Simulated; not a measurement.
Crystal: Ac.

```
CELL_PARAMETERS angstrom
0.00000 2.65550 2.65550
2.65550 0.00000 2.65550
2.65550 2.65550 0.00000
ATOMIC_POSITIONS crystal
Ac 0.00000 0.00000 0.00000
```

| Quantity | Value |
| --- | --- |
| Program | unnamed code |
| Task | relaxation of cell and atoms |
| Functional | BLYP |
| Potentials or basis | built-in PAW earlier set |
| Cutoff | 590 eV (not typed: the program's choice for these potentials) |
| k mesh | 9 × 9 × 9 |
| Occupations | fermi-dirac, width 0.05 eV |
| Spin | no spin polarisation |

At the start: volume 37.45 Å³/atom.

**Question.** Where does the relaxation end?

**Answer.** It ends after 6 steps and the volume is 49.10 Å³/atom (+31.1 %); space group Fm-3m (No. 225, to 0.05 Å).

The path:
```csv
step,energy change (eV),largest force (eV/Å),volume (Å³)
1,0.0000,0.0000,37.45
2,-0.2275,0.0000,43.20
3,-0.2865,0.0000,47.82
4,-0.2890,0.0000,48.93
5,-0.2890,0.0000,49.10
6,-0.2895,0.0000,49.10
```

Final structure:
```
CELL_PARAMETERS angstrom
0.00000 2.90638 2.90638
2.90638 0.00000 2.90638
2.90638 2.90638 0.00000
ATOMIC_POSITIONS crystal
Ac 0.00000 0.00000 0.00000
```

Caveat: the volume moved by over 15 %; the plane-wave basis is chosen anew once the cell has moved, so the energies of steps on either side of that aren't comparable; the PAW data sets come from PBE, with cores solved anew for the run's functional, which leaves a small shift of forces and pressure.

Cost: the BLYP cell relaxation behind this took 11 s of wall time on 2 threads of Arm Neoverse V1, with a peak memory of 0.43 GiB. Command: `dft run input.yaml --threads 2 --pin off --max-ram 5632MiB --backend cpu --events-out ev --progress --plain --runs-dir out`. The host was shared, so the time is rough. The program was a development build.
